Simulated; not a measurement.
# Ca3SbN: what symmetry allows forces and stress to be

```xyz
5
Lattice="5.0294 0.0000 0.0000 0.0000 4.5925 0.0000 0.0000 0.0000 4.5925" Properties=species:S:1:pos:R:3 pbc="T T T"
Ca   -0.0681    2.2963    2.2963
Ca    2.4760    0.0000    2.2963
Ca    2.4760    2.2963    0.0000
Sb    2.6109    2.2963    2.2963
N     0.0494    0.0000    0.0000
```

The calculation used an electronic-structure code, DFT PBEsol, scalar-relativistic, plane waves, PAW.

Settings: cutoff 420 eV, Γ-centred mesh 6×8×8 on the computed 5-atom cell, Gaussian smearing of 0.10 eV; no spin polarisation.

This distorted cell has space group P4mm, with 8 operations.

Task: Without a calculation: in which directions can each atom feel a force?

Result: A force must be left unchanged by every operation that keeps its atom in place, so it lies in the space that those operations leave fixed. Atoms that the group maps onto each other feel forces of one size.
| atom | site symmetry | operations at the site | equivalent to atom | allowed force (Cartesian) |
| --- | --- | --- | --- | --- |
| Ca1 | 4mm | 8 | 1 | along (1.00, 0.00, 0.00) |
| Ca2 | 2mm. | 4 | 2 | along (1.00, 0.00, 0.00) |
| Ca3 | 2mm. | 4 | 2 | along (1.00, 0.00, 0.00) |
| Sb4 | 4mm | 8 | 4 | along (1.00, 0.00, 0.00) |
| N5 | 4mm | 8 | 5 | along (1.00, 0.00, 0.00) |

That leaves 4 independent force components of 15, tied by 1 condition that the forces sum to zero, so 3 remain. A relaxation in this cell that keeps the symmetry moves the atoms in these directions alone.

Task: And the stress tensor?

Result: It must be invariant under the point group, which leaves 2 independent components: yz, xz, xy vanish; yy = zz.

Task: Do the computed values obey this?

Result: Yes. Forces (eV/Å):
```
Ca1  4.364  0.000  0.000
Ca2 -1.252  0.000  0.000
Ca3 -1.252  0.000  0.000
Sb4 -2.247  0.000  0.000
N5   0.386  0.000  0.000
```

Stress (GPa, compression positive, xx yy zz yz xz xy): 27.04 52.78 52.78 0.00 0.00 0.00. The program imposes the same operations on density, forces and stress, so this confirms the analysis and is no independent test of the calculation.

The PBEsol single point behind this (5 atoms in its input) took 18 s on one thread (processor not recorded). The program was a development build.
